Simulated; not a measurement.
Below is a relaxed structure of GePt2. The cell was found from a structure generator's guess, not taken from experiment.

These are results of DFT PBE, scalar-relativistic, plane waves, PAW, not measurements. Cutoff 420 eV, Γ-centred mesh, Gaussian smearing, no spin polarisation.

```xyz
3
Lattice="2.3526 1.3583 2.6169 -2.3526 1.3583 2.6169 0.0000 -2.7165 2.6169" Properties=species:S:1:pos:R:3 pbc="T T T"
Ge    0.0000    0.0000    3.9253
Pt    0.0000    0.0000    6.4090
Pt    0.0000    0.0000    1.4415
```

The zero of energy is the elements' standard structures at the same level; no fitted shifts are applied.

(1) What space group does it have?

(2) What is its formation energy per atom?

(3) Is it a metal?

## Answers

(1) R-3m (No. 166). Conventional cell: a = 4.705 Å, c = 7.851 Å. Ge is surrounded by 2 Pt at 2.48 Å and 6 Pt at 2.72 Å; Pt has 1 Ge at 2.48 Å, 3 Ge at 2.72 Å and 4 Pt at 2.73–2.88 Å.

(2) −0.13 eV/atom.

(3) Yes, bands cross the Fermi level on the 12×12×12 mesh.

The last run used a 12×12×12 mesh for its 3-atom cell and Gaussian smearing of 0.10 eV. Spin–orbit coupling, which can matter for Pt, is left out. A structure relaxed within its symmetry needn't be a true minimum. Another cell of GePt2 relaxed alike, in P-62m (a Materials Project cell), lies 217 meV/atom lower, so this cell isn't the stable form at this level.

Wall-clock times, where recorded: PBE single point (3 atoms), 5 s; PBE cell relaxation (3 runs, 3 to 9 atoms), 53 s to 6 min each. They ran on one thread of Intel Xeon at 2.7 GHz. Launch command: `dft run input.yaml --threads 1 --pin off --max-ram 2560MiB --backend cpu --events-out ev --progress --plain --runs-dir out`. This isn't a like-for-like benchmark. The hosts were shared with other jobs. The program was a development build.
